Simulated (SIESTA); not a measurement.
Crystal: ReSe2.

```xyz
12
Lattice="6.6065 0.0000 0.0000 -3.2505 5.8811 0.0000 -1.7332 -1.2021 6.3880" Properties=species:S:1:pos:R:3 pbc="T T T"
Re   -1.4743    3.4930    3.2304
Re    3.0970    1.1860    3.1576
Re    1.4531    3.4964    3.2342
Re    0.1697    1.1826    3.1537
Se   -3.2875    4.8131    1.8595
Se    4.9103   -0.1341    4.5284
Se   -3.3100    2.8169    4.9698
Se    4.9327    1.8621    1.4181
Se   -0.0416    2.8296    4.9647
Se    1.6643    1.8494    1.4232
Se    0.0158    4.8131    1.8595
Se    1.6070   -0.1341    4.5284
```

Base run:

```yaml
Program: SIESTA 5.4.2
Functional: PBE
Potentials_or_basis: PseudoDojo 0.4 standard (PBE files)
Basis: TZTP (energy shift 0.05 Ry)
Grid_cutoff: 800 Ry
Energy_shift: 0.05 Ry
k_mesh: 5 × 5 × 4
Occupations: fermi-dirac, width 0.05 eV
Spin: no spin polarisation
```

Its results: band gap on the k mesh 0.86 eV, indirect (least direct gap 0.99 eV); pressure -6.4 GPa; largest force 3.899 eV/Å.

**Question.** The run is repeated on the same cell with these changes: basis from TZTP (energy shift 0.05 Ry) to SZP (energy shift 0.01 Ry); energy shift from 0.05 Ry to 0.01 Ry. What comes out?

**Answer.** Band gap on the k mesh 0.75 eV, indirect (least direct gap 0.93 eV); pressure 12.9 GPa; largest force 5.454 eV/Å.

Caveats: spin-orbit coupling is left out, which moves the levels of the heavy elements; the basis of atomic orbitals isn't converged, which shifts pressures, moduli and gaps; forces of over 1 eV/Å show positions far from the minimum, so gaps and moduli don't describe the material at rest; semicore shells carry a single zeta, which can move pressures by several GPa and volumes by a few percent (some runs); short orbitals over semicore shells can move pressures by several GPa (some runs).

Of two timed runs behind this (PBE band structure; inputs of 12 atoms), the shorter took 77 s of wall time and the longer 3.2 min, on one thread of Intel Xeon 6975P-C (Granite Rapids). Launch command of the longer: `siesta < ReSe2.fdf > ReSe2.out 2>&1`. The hosts were shared, so the times are rough.
